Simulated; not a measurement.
**CO2 with a defect (N on an O site): a single-point run**

The task is a single point on CO2 with a defect (N on an O site) that gives the gradients at the nuclei.

Method: DFT, PBE, plane-wave PAW, default files, scalar-relativistic.

### Step 1. The starting structure

The structure is trigonal, space group R3 (No. 146). The conventional cell has a = 9.783 Å, b = 9.783 Å, c = 24.311 Å, α = 90.00°, β = 90.00°, γ = 120.00°. C (site symmetry 3) is surrounded by 2 O at 1.17 Å. C (site symmetry 3) is surrounded by 1 N at 1.17 Å and 1 O at 1.17 Å. Around C (site symmetry 1) lie 2 O at 1.17 Å. Only part of the 24 independent sites is listed.

The input asks for a charge of -1 e on the cell.

Coordinates:

```cif
data_structure
_symmetry_space_group_name_H-M 'P 1'
_symmetry_Int_Tables_number 1
_cell_length_a 9.8780
_cell_length_b 9.8780
_cell_length_c 9.8780
_cell_angle_alpha 59.368
_cell_angle_beta 59.368
_cell_angle_gamma 59.368
_cell_volume 671.74
loop_
_atom_site_label
_atom_site_type_symbol
_atom_site_fract_x
_atom_site_fract_y
_atom_site_fract_z
_atom_site_occupancy
C1 C 0.00000 0.00000 0.00000 1
C2 C 0.50000 0.50000 0.50000 1
C3 C 0.25000 0.25000 0.25000 1
C4 C 0.75000 0.75000 0.75000 1
C5 C 0.12712 0.87500 0.62288 1
C6 C 0.62712 0.37500 0.12288 1
C7 C 0.87500 0.62288 0.12712 1
C8 C 0.37500 0.12288 0.62712 1
C9 C 0.62288 0.12712 0.87500 1
C10 C 0.12288 0.62712 0.37500 1
C11 C 0.87712 0.37288 0.62500 1
C12 C 0.37712 0.87288 0.12500 1
C13 C 0.37288 0.62500 0.87712 1
C14 C 0.87288 0.12500 0.37712 1
C15 C 0.62500 0.87712 0.37288 1
C16 C 0.12500 0.37712 0.87288 1
N1 N 0.45200 0.45200 0.45200 1
O1 O 0.95200 0.95200 0.95200 1
O2 O 0.20200 0.20200 0.20200 1
O3 O 0.70200 0.70200 0.70200 1
O4 O 0.04800 0.04800 0.04800 1
O5 O 0.54800 0.54800 0.54800 1
O6 O 0.29800 0.29800 0.29800 1
O7 O 0.79800 0.79800 0.79800 1
O8 O 0.08231 0.02057 0.57799 1
O9 O 0.58231 0.52057 0.07799 1
O10 O 0.02057 0.57799 0.08231 1
O11 O 0.52057 0.07799 0.58231 1
O12 O 0.57799 0.08231 0.02057 1
O13 O 0.07799 0.58231 0.52057 1
O14 O 0.33231 0.82799 0.27057 1
O15 O 0.83231 0.32799 0.77057 1
O16 O 0.82799 0.27057 0.33231 1
O17 O 0.32799 0.77057 0.83231 1
O18 O 0.27057 0.33231 0.82799 1
O19 O 0.77057 0.83231 0.32799 1
O20 O 0.41769 0.47943 0.92201 1
O21 O 0.91769 0.97943 0.42201 1
O22 O 0.47943 0.92201 0.41769 1
O23 O 0.97943 0.42201 0.91769 1
O24 O 0.92201 0.41769 0.47943 1
O25 O 0.42201 0.91769 0.97943 1
O26 O 0.16769 0.67201 0.22943 1
O27 O 0.66769 0.17201 0.72943 1
O28 O 0.67201 0.22943 0.16769 1
O29 O 0.17201 0.72943 0.66769 1
O30 O 0.22943 0.16769 0.67201 1
O31 O 0.72943 0.66769 0.17201 1
```

### Step 2. The run

input.yaml reads:

```yaml
crystal:
  lattice:
    - [-4.8917483997, -2.8242522554, 8.1036539934]
    - [4.8917483997, -2.8242522554, 8.1036539934]
    - [0.0, 5.6485045107, 8.1036539934]
  atoms:
    - { symbol: C, position: [0.0, 0.0, 0.0] }
    - { symbol: C, position: [0.5, 0.5, 0.5] }
    - { symbol: C, position: [0.25, 0.25, 0.25] }
    - { symbol: C, position: [0.75, 0.75, 0.75] }
    - { symbol: C, position: [0.12711746, 0.875, 0.62288254] }
    - { symbol: C, position: [0.62711746, 0.375, 0.12288254] }
    - { symbol: C, position: [0.875, 0.62288254, 0.12711746] }
    - { symbol: C, position: [0.375, 0.12288254, 0.62711746] }
    - { symbol: C, position: [0.62288254, 0.12711746, 0.875] }
    - { symbol: C, position: [0.12288254, 0.62711746, 0.375] }
    - { symbol: C, position: [0.87711746, 0.37288254, 0.625] }
    - { symbol: C, position: [0.37711746, 0.87288254, 0.125] }
    - { symbol: C, position: [0.37288254, 0.625, 0.87711746] }
    - { symbol: C, position: [0.87288254, 0.125, 0.37711746] }
    - { symbol: C, position: [0.625, 0.87711746, 0.37288254] }
    - { symbol: C, position: [0.125, 0.37711746, 0.87288254] }
    - { symbol: "N", position: [0.452003835, 0.452003835, 0.452003835] }
    - { symbol: O, position: [0.952003835, 0.952003835, 0.952003835] }
    - { symbol: O, position: [0.202003835, 0.202003835, 0.202003835] }
    - { symbol: O, position: [0.702003835, 0.702003835, 0.702003835] }
    - { symbol: O, position: [0.047996165, 0.047996165, 0.047996165] }
    - { symbol: O, position: [0.547996165, 0.547996165, 0.547996165] }
    - { symbol: O, position: [0.297996165, 0.297996165, 0.297996165] }
    - { symbol: O, position: [0.797996165, 0.797996165, 0.797996165] }
    - { symbol: O, position: [0.082308455, 0.020571125, 0.577985835] }
    - { symbol: O, position: [0.582308455, 0.520571125, 0.077985835] }
    - { symbol: O, position: [0.020571125, 0.577985835, 0.082308455] }
    - { symbol: O, position: [0.520571125, 0.077985835, 0.582308455] }
    - { symbol: O, position: [0.577985835, 0.082308455, 0.020571125] }
    - { symbol: O, position: [0.077985835, 0.582308455, 0.520571125] }
    - { symbol: O, position: [0.332308455, 0.827985835, 0.270571125] }
    - { symbol: O, position: [0.832308455, 0.327985835, 0.770571125] }
    - { symbol: O, position: [0.827985835, 0.270571125, 0.332308455] }
    - { symbol: O, position: [0.327985835, 0.770571125, 0.832308455] }
    - { symbol: O, position: [0.270571125, 0.332308455, 0.827985835] }
    - { symbol: O, position: [0.770571125, 0.832308455, 0.327985835] }
    - { symbol: O, position: [0.417691545, 0.479428875, 0.922014165] }
    - { symbol: O, position: [0.917691545, 0.979428875, 0.422014165] }
    - { symbol: O, position: [0.479428875, 0.922014165, 0.417691545] }
    - { symbol: O, position: [0.979428875, 0.422014165, 0.917691545] }
    - { symbol: O, position: [0.922014165, 0.417691545, 0.479428875] }
    - { symbol: O, position: [0.422014165, 0.917691545, 0.979428875] }
    - { symbol: O, position: [0.167691545, 0.672014165, 0.229428875] }
    - { symbol: O, position: [0.667691545, 0.172014165, 0.729428875] }
    - { symbol: O, position: [0.672014165, 0.229428875, 0.167691545] }
    - { symbol: O, position: [0.172014165, 0.729428875, 0.667691545] }
    - { symbol: O, position: [0.229428875, 0.167691545, 0.672014165] }
    - { symbol: O, position: [0.729428875, 0.667691545, 0.172014165] }
total_charge: -1
kpoints:
  mp_grid: { grid: [3, 3, 3] }
scf:
  occupations: { method: fixed }
  max_iter: 80
hamiltonian:
  xc: pbe
  pseudopotentials: { kind: paw }
output:
  forces: true
  stress: true
  populations: true
  efg:
    quadrupole_moments_barn: { "N": 0.02044, O: -0.02558 }
    contact_densities: true
```

The run is started by

```sh
> dft run input.yaml --threads 1 --pin off --max-ram 3072MiB --backend cpu --events-out ev --progress --plain --runs-dir out
```

**Question.** How will this run end, and is anything wrong with its input?

The program finished normally. It gives a largest force of 5.4 eV/Å, which is large; a structure far from rest gives such values too, whatever the setting.

Fixed occupations are right only where a gap separates filled from empty bands at every k-point. This system has one (2.48 eV on the mesh), so they are sound here.

The occupations need no remedy; a run with other occupations serves as a check.

Timing: two timed runs behind this (inputs of 48 atoms) took 3 min of wall time each, on one thread of Arm Neoverse V1. The hosts were shared, so the times are rough. The program was a development build.
